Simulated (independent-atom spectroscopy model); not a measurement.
Microprobe k-ratios of Ba₂MgWO₆

Material: Ba₂MgWO₆, density 7.204 g/cm³ (from a cell in the Crystallography Open Database). Simulated microprobe data: single-scattering Monte Carlo (8000 tracks, Dirac elastic cross sections, Joy-Luo stopping), k-ratios against notional pure-element standards, absorption on the way out, no fluorescence or Coster-Kronig feeding. H to Be give no line. Absorption of lines under 1 keV comes from tables that are poor there, so their k-ratios are uncertain by tens of per cent; lines near an edge of the matrix are ill-defined too.

Beam 15 keV at normal incidence, take-off angle 40°.

```tsv
line	mass share (%)	k-ratio	k / mass fraction	escaping fraction	mean depth (nm)
Ba Lα	47.5	0.422	0.89	0.91	210
Mg Kα	4.2	0.0235	0.56	0.39	260
W Mα	31.8	0.227	0.71	0.60	250
O Kα	16.6	0.106	0.64	0.32	270
```

Run: 0.62 s of CPU time on 1 thread of Intel(R) Xeon(R) Processor @ 2.60GHz (shared host), peak memory 0.87 GiB. The time includes the standards where they had not yet been cached.
